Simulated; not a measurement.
**Settings compared: AgBr**

Input:

```yaml
crystal:
  lattice:
    - [0.0, 2.89655003, 2.89655003]
    - [2.89655003, 0.0, 2.89655003]
    - [2.89655003, 2.89655003, 0.0]
  atoms:
    - { symbol: Ag, position: [0.0, 0.0, 0.0] }
    - { symbol: Br, position: [0.5, 0.5, 0.5] }
  symmetry: { tolerance: 0.0003 }
kpoints:
  mp_grid: { grid: [5, 5, 5], shift: [0, 0, 0] }
magnetization:
  spin_polarized: false
scf:
  occupations: { method: cold, width: 0.1542 }
hamiltonian:
  pseudopotentials: { kind: paw }
  xc: r2scan
basis:
  ecutwfc: 500
output:
  forces: true
  stress: true
  eigenvalues: true
  write_density: true
  write_potential: true
  elf: true
  volumetric_format: npy
```

Launch command:

```bash
dft run input.yaml --threads 1 --pin off --max-ram 2560MiB --backend cpu --events-out ev --progress --plain --runs-dir out
```

Origin of the cell: a database entry, scaled a little.

Output of this run (shortened):

```
Pseudopotentials: kind: paw
Pseudopotential: Ag, paw, valence charge 19, recommended cutoff 500 eV (meta_gga), Ag.paw
Pseudopotential: Br, paw, valence charge 7, recommended cutoff 500 eV (meta_gga), Br.paw
Functional definition: r2SCAN
  exchange = r2scan_x(k0 = k0, k1 = k1, a1 = a1)
  correlation = r2scan_c
Crystal: 2 atoms, lattice volume = 48.604 Å³
Basis set: ecut = 500 eV, 1243 PW (Γ), exchange–correlation on 120×120×120 points (64 copies of the dense FFT grid, shifted against one another)
Bands: 17, of which v1, the nominal top of the filled ones, is band 13 counted from 1 (12 counted from 0)
Symmetry: 48 space group operations
Space group: Fm-3m (ITA 225), of the structure as read, at distance tolerance 1.1e-3 Å
[… 7 lines left out …]
Initial density: superposition of atomic densities (neutral atoms: chi_scale 0, normalization atom), corrected by the library's trained network
Functional: x = r2scan, c = r2scan; τ floored in thin density (d = 2e-4 eV/Å³)
SCF iter   1: F=—  HF=-10397.711636 eV  Δρ=7.52e-3  dr2=2.38e-2  dr2_τ=5.23e-3
SCF iter   2: F=—  HF=-10397.711566 eV  S|Δr|=   1.08e-9  Δρ=3.70e-3  dr2=2.73e-3  dr2_τ=8.36e-4
SCF iter   3: F=—  HF=-10397.711536 eV  S|Δr|=  5.51e-10  Δρ=1.58e-3  dr2=6.73e-4  dr2_τ=5.95e-5
SCF iter   4: F=—  HF=-10397.711551 eV  S|Δr|=  9.88e-11  Δρ=3.21e-4  dr2=2.06e-5  dr2_τ=4.62e-6
SCF iter   5: F=—  HF=-10397.711560 eV  S|Δr|=  2.15e-11  Δρ=3.80e-5  dr2=5.30e-7  dr2_τ=4.55e-8
SCF iter   6: F=-10397.711560 eV  HF=-10397.711560 eV  S|Δr|=  8.94e-12  Δρ=6.27e-6  dr2=1.70e-8  dr2_τ=9.53e-10
SCF 1 converged in 6 iterations: F = -10397.711560 eV  dr2 = 1.70e-8
SCF converged after 6 iterations
Stability not checked: this state was not tested for a lower state beside it, because cold or Methfessel-Paxton smearing, or corrected tetrahedra, fill the levels in a way that the test cannot read (fill_not_monotonic; […]
Free energy (F): -10397.711560 eV
F+E_penalty+E_count: -10397.711560 eV  (lagrangian_ev)
Harris-Foulkes:  -10397.711560 eV  (|F-HF|=9.20e-9)
Internal energy: -10397.711560 eV  (E = F + TS)
E sigma→0 (E₀):  -10397.711560 eV
Fermi energy:    8.134140 eV
--- Per-component energies (eV) ---
  E_band       = -394.272917
  E_kinetic    = 662.626038
  E_local      = -3371.355180  (includes V_loc(G=0)·N_el)
  E_nonlocal   = 155.440871
  E_hartree    = 1476.374292
  E_xc         = -427.085134
  E_vxc        = -374.039576  (∫ρ·V_xc dr)
  E_paw        = -6196.529399  (= ΣΔE_a)
  E_vpaw       = -443.900288  (= ΣTr[D̂ρ^β])
  E_aug_tail   = 0.000053  (compensation charges beyond the density's cutoff)
  E_vtau       = 24.212597  (kinetic-family band-sum trace: ∫τ·v_τ [+ j·A + Jᵃ·Aᵃ] dr)
  E_ewald      = -2696.515597
  E_core_change = -0.667504  (= ΣΔE_core)
  E_smearing   = 0.000000  (= −TS)
  E_count      = -0.000000  (occupations off the electron count; not in F)
  Σ components = -10397.711560   (vs F -10397.711560, Δ=0.00e0)
--- Forces (eV/Å), atoms counted from 1 ---
  atom   1  Ag    -0.000000    -0.000000     0.000000
  atom   2  Br     0.000000    -0.000000    -0.000000
  max |Σ_I F_I| component: 0.0 eV/Å
--- Stress (GPa, compression-positive) ---
       -0.152173      -0.000000       0.000000
        0.000000      -0.152173      -0.000000
        0.000000      -0.000000      -0.152173
  P = ⅓ Tr σ = -0.1522 GPa (-1.522 kbar)
```

The same input was run again with these changes:

1. `hamiltonian.xc` r2scan → revpbe; `scf.occupations.method` cold → methfessel_paxton; `scf.occupations.width` 0.1542 → 0.001; `magnetization` { spin_polarized: false } → { spin_polarized: true } (starts: ferro); typed moments: Ag1 2, Br2 2
2. `kpoints.mp_grid.grid` [5, 5, 5] → [2, 2, 2]
3. `scf.occupations.method` cold → fermi_dirac; `scf.occupations.width` 0.1542 → 0.2; `scf.eigensolver.kind` default → davidson; `basis.precision` default → f64
4. `crystal.symmetry` misspelt as symmetr; `scf.max_iter` default → 60

| run | end | SCF iterations | P (GPa) | max force component (eV/Å) | moment (μB) | ΔE(σ→0) (meV/atom) |
| --- | --- | --- | --- | --- | --- | --- |
| base | converged | 6 | -0.15 | 0.000 | – | 0 |
| 1 | converged | 13 | 3.06 | 0.000 | 0.00 | – |
| 2 | converged | 7 | 5.68 | 0.000 | – | 411.75 |
| 3 | converged | 6 | -0.15 | 0.000 | – | 0.72 |
| 4 | input refused | 0 | – | – | – | – |

Energies are compared only where functional, datasets, charge and starting cell are the same.

Not properties of the system: run 2 (too coarse or loose: `kpoints.mp_grid.grid` = [2, 2, 2]).

Caveats of the base run: wide smearing.

Run 1: a starting moment was lost; forces of this functional can be a tenth off on datasets made under PBE.

The base run ran for 2.3 s on 1 thread of Arm Neoverse V2 (shared host), peak memory 0.39 GiB, from the program's own first density.
